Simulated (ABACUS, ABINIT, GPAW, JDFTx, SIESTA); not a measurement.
# SrC2: programs and potentials compared

```xyz
3
Lattice="-2.0572 2.0572 3.3830 2.0572 -2.0572 3.3830 2.0572 2.0572 -3.3830" Properties=species:S:1:pos:R:3 pbc="T T T"
Sr   -0.0215    0.0150   -0.0216
C     0.0226    0.0450    3.9860
C     0.0310    0.0454    2.8114
```

Atoms were shifted at random by some hundredths of an Å from the given cell, which wasn't relaxed again for these runs.

Alike in all runs: task single point; functional PBEsol; k mesh 9 × 9 × 9; occupations fermi-dirac, width 0.05 eV; no spin polarisation; no spin-orbit coupling. Pressure is positive in compression and, in plane waves, holds the error of the finite cutoff.

```
                                                                                                           program and potentials  plane-wave cutoff (eV)         notes  pressure (GPa)  largest force (eV/Å)  energy over the undisturbed cell (meV/atom)
                                                                                GPAW, PAW data sets generated for this functional                     800             -            7.08                 8.715                                            -
                                                                      ABACUS, PseudoDojo NC SR 0.4.1 PBEsol standard, plane waves                    1116             -            7.13                 8.849                                        43.87
SIESTA, files PseudoDojo sr-pbesol-0.4.1-standard, DZP (energy shift 0.003 Ry; two zetas on semicore shells; d shell added on Sr)                       -  atomic basis           11.70                13.129                                        66.05
                                                                                  ABINIT, PseudoDojo NC SR PBEsol v0.4.1 standard                    1116             -            7.13                 8.850                                        43.87
                                                                   JDFTx, PseudoDojo-SR-PBEsol-0.4.1-standard with smoothed tails                    1116             -            7.13                 8.852                                        43.89
```

Force on atom 3 (C), eV/Å:

```
                                                                                                           program and potentials       x       y        z
                                                                                GPAW, PAW data sets generated for this functional  -0.002  -0.031   -8.715
                                                                      ABACUS, PseudoDojo NC SR 0.4.1 PBEsol standard, plane waves   0.001  -0.030   -8.849
SIESTA, files PseudoDojo sr-pbesol-0.4.1-standard, DZP (energy shift 0.003 Ry; two zetas on semicore shells; d shell added on Sr)   0.027  -0.030  -13.129
                                                                                  ABINIT, PseudoDojo NC SR PBEsol v0.4.1 standard   0.001  -0.030   -8.849
                                                                   JDFTx, PseudoDojo-SR-PBEsol-0.4.1-standard with smoothed tails   0.001  -0.030   -8.852
```

The pressure spans 7.08 (GPAW, PAW data sets generated for this functional) to 11.70 GPa (SIESTA, files PseudoDojo sr-pbesol-0.4.1-standard, DZP (energy shift 0.003 Ry; two zetas on semicore shells; d shell added on Sr)). The pressure on the cell as given of SIESTA, files PseudoDojo sr-pbesol-0.4.1-standard, DZP (energy shift 0.003 Ry; two zetas on semicore shells; d shell added on Sr) lies far from the others; the cause wasn't traced. Rows in atomic bases carry the error of their basis and grid, which can be large.

The functional is the same throughout but for its coding, so the spread measures potentials, basis and numerics; runs on potential files found faulty are left out.

Wall-clock times with 3 atoms in the input: PBEsol single point in GPAW, 1.9 min on 4 MPI ranks. The hosts were shared with other jobs, which can slow a run.
